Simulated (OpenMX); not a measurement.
The system is AlIr.

```
Ir Al
1.0
     2.99455    0.00000    0.00000
     0.00000    2.99455    0.00000
     0.00000    0.00000    2.99455
Ir Al
1 1
Direct
  0.50000 0.50000 0.50000
  0.00000 0.00000 0.00000
```

The cell comes from a database or a generator and needn't be the stable form of this composition.

Base run:

| Item | Value |
| --- | --- |
| Program | OpenMX 3.8.5 |
| Functional | PBE |
| Dispersion | D4 |
| Potentials or basis | OpenMX 2013 PBE set, Ir7.0-s3p2d2f1, Al7.0-s2p2d1, grid cutoff 400 Ry |
| k mesh | 7 × 7 × 7 |
| Occupations | fermi-dirac, width 0.05 eV |
| Spin | no spin polarisation |

Its results: band gap on the k mesh none (metal or under the smearing width); pressure -2.0 GPa.

Problem. The run is repeated on the same cell with these changes: dispersion from D4 to none. What comes out?

Solution. Band gap on the k mesh none (metal or under the smearing width); pressure 5.5 GPa.

Dispersion adds attraction, which lowers the pressure at fixed volume and, as a term added to the energy, leaves the levels alone.

Caveats: the basis of atomic orbitals isn't converged, which shifts pressures, moduli and gaps; pairwise dispersion overbinds metals, which lowers pressure and volume (some runs).

Wall times with 2 atoms in the input: PBE+D4 single point, 1.9 min; PBE single point, 1.9 min. They ran on one thread of Arm Neoverse V2. This isn't a like-for-like benchmark. The hosts were shared, so the times are rough.
